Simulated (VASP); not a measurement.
Crystal: PbO (Litharge).

```xyz
4
Lattice="3.9900 0.0000 0.0000 0.0000 3.9900 0.0000 0.0000 0.0000 5.0100" Properties=species:S:1:pos:R:3 pbc="T T T"
Pb    1.9950    0.0000    3.8076
Pb    0.0000    1.9950    1.2024
O     1.9950    1.9950    0.0000
O     0.0000    0.0000    0.0000
```

Base run:

| Property | Result |
| --- | --- |
| Program | VASP 6.6.1 |
| Functional | HSE(alpha, omega) |
| Potentials or basis | VASP PAW PBE potentials, release 64 (Pb_d, O) |
| Cutoff | 520 eV |
| k mesh | 4 × 4 × 3 |
| Occupations | fermi-dirac, width 0.05 eV |
| Spin | no spin polarisation |

Its results: band gap on the k mesh 1.55 eV, indirect (least direct gap 2.77 eV); pressure 0.8 GPa; largest force 0.351 eV/Å.

**Question.** The run is repeated on the same cell with these changes: share of exact exchange from 0.15 to 0.25. What comes out?

**Answer.** Band gap on the k mesh 1.83 eV, indirect (least direct gap 3.23 eV); pressure -0.7 GPa; largest force 0.591 eV/Å.

Caveats: the PAW data sets were made with another functional, which shifts forces and pressure a little; spin-orbit coupling is left out, which as a rule narrows the gap of such compounds by several tenths of an eV; an odd mesh through Γ misses points on the zone boundary, where band edges often lie.

Timing: of two timed runs behind this (HSE(alpha single point; inputs of 4 atoms), the shorter took 8.1 min of wall time and the longer 8.9 min, on one MPI rank of Intel Xeon 6975P-C (Granite Rapids). Launch command: `mpirun -np 1 vasp_std > vasp.out`. The hosts were shared with other jobs, which can slow a run.
